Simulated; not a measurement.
**MoS₂: Li interstitial**

Method: DFT PBE+D3(BJ), scalar-relativistic, plane waves, PAW. Settings: 420 eV cutoff, 3×3×2 k-mesh, shifted by half a step, Gaussian smearing of 0.01 eV, collinear spin in charge 0 alone.

Host crystal, relaxed:

```xyz
6
Lattice="3.1493 0.0000 0.0000 -1.5747 2.7274 0.0000 0.0000 0.0000 12.0936" Properties=species:S:1:pos:R:3 pbc="T T T"
Mo    1.5747    0.9091    3.0212
Mo    0.0000    1.8183    9.0725
S     0.0000    1.8183    4.5872
S     1.5747    0.9091   10.6385
S     0.0000    1.8183    1.4552
S     1.5747    0.9091    7.5065
```

Supercell of 24 atoms, rows in host cell vectors: 0 -2 0; -2 0 0; 0 0 -1. Atoms relax at the host's cell, keeping the symmetry that the supercell leaves at the site. The cell is small, so energies carry finite-size errors of tenths of an eV. The host's Kohn–Sham gap is 0.77 eV. Atoms are taken from and returned to the elements' standard states. Charged cells are corrected for image charges with the computed static dielectric tensor (mean 12.9) and aligned with the host's potential at far atoms (alignment terms reach 0.06 eV; the program doubts the alignment in some charges, where it is up to 0.06 eV). No band-filling term is added, and the Fermi level counts from the host's valence band top.

Defect: Li interstitial at (0.000, 0.000, 0.500) of the host cell.

What is the formation energy of the neutral defect?

-0.77 eV.

Does the neutral defect carry a moment, and how do its surroundings relax?

It changes the cell's moment by 0.33 μB (a fraction, from partly filled bands). The nearest neighbours before are 6 S at 2.33 Å; after relaxation the atoms near the site are 6 S at 2.39 Å; the largest move is 0.08 Å.

Charges +1, 0 were computed. Which is stable where in the gap?

Among the charges computed the stable one is +1 at the valence band top and stays so across the gap. In charge 0 the extra carrier would gain by moving to a band edge of the host, so it isn't bound in the gap. In charge 0 the cell has partly filled bands: a level of the defect may be part filled, the carrier may sit in the host's bands, or levels may cross between the k points, so transitions that involve it are doubtful. Other sites of the defect weren't tried. Levels between neighbouring charges: (+1/0) 0.93 eV.

Wall time of the runs, where recorded: PBE+D3(BJ) single point (24 atoms), 2.7 s on 4 threads of AMD EPYC 7B13 (Zen 3); PBE+D3(BJ) relaxation (2 runs, 25 atoms), 34 to 95 s each on 4 threads of Intel Xeon at 2.5 GHz (Skylake/Cascade Lake). Launch command: `dft run input.yaml --threads 4 --pin off --max-ram 10240MiB --backend cpu --events-out ev --progress --plain --runs-dir out`. Each time covers all that its run computed. The machines were shared, so the times are rough. The program was a development build.
